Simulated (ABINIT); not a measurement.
Runs of ABINIT 10.8.3 (patched build) on BAs. Symmetry: F-43m, No. 216, cubic system. The conventional cell has a = 4.777 Å, b = 4.777 Å, c = 4.777 Å, α = 90.00°, β = 90.00°, γ = 90.00°. As (site symmetry -43m) has 4 B at 2.07 Å as nearest neighbours. Around B (site symmetry -43m) lie 4 As at 2.07 Å. 

```tsv
task	level	potentials or basis	k mesh	cutoff (eV)	smearing	most SCF steps	thinning of the exchange mesh (fockdownsampling)	dielectric constant that sets the share	stop of the response cycle (tolvrs)	acoustic sum rule (asr)	gap on the mesh (eV)	pressure (GPa)
single point	PBE	SG15 NC PBE v1.2	6 × 6 × 6	490	fixed	-	-	-	-	-	1.29	(a)
single point	PBE-EpsX	SG15 NC PBE v1.2	8 × 8 × 8	490	fixed	60	2 × 2 × 2	9.967	-	-	1.75	-
single point	PBE	PseudoDojo NC SR PBE v0.4.1 standard	8 × 8 × 8	1088	fermi-dirac 0.05 eV	-	-	-	-	-	(b)	2.5
dielectric tensor	PBE	PseudoDojo NC SR PBE v0.4.1 standard	4 × 4 × 4, with 4 shifts	1088	fixed	-	-	-	1e-10	1	-	2.5
single point	HSE06	SG15 NC PBE v1.2	6 × 6 × 6	490	fixed	60	-	-	-	-	(c)	0.2
single point	PBE0	SG15 NC PBE v1.2	6 × 6 × 6	490	fixed	60	-	-	-	-	2.59	-0.6
```

Alike in all rows: no spin polarisation; cell as given.

Question: Estimate the missing entries.

Answer: (a) 2.1; (b) 1.21; (c) 1.95.

Caveats: the potentials were made for another functional, which shifts forces and pressure (some runs); Libxc's HSE differs a little from that of other programs (some runs).

A k mesh can miss the band edges, and the runs leave out spin-orbit coupling on As.

The runs don't all hold the same shells in valence.

Cost: 6 timed runs behind this (inputs of 2 atoms) needed 0.87 s to 4.6 min of wall time each (median 2.8 min), on 4 to 8 MPI ranks of various Arm Neoverse processors. Of these: PBE single point (2 runs), 0.87 to 9.7 s each on 4 to 8 MPI ranks; PBE-EpsX single point, 3.8 min on 4 MPI ranks; PBE0 single point, 3.9 min on 8 MPI ranks; HSE06 single point, 4.6 min on 8 MPI ranks. This isn't a like-for-like benchmark. The hosts were shared with other jobs, which can slow a run.
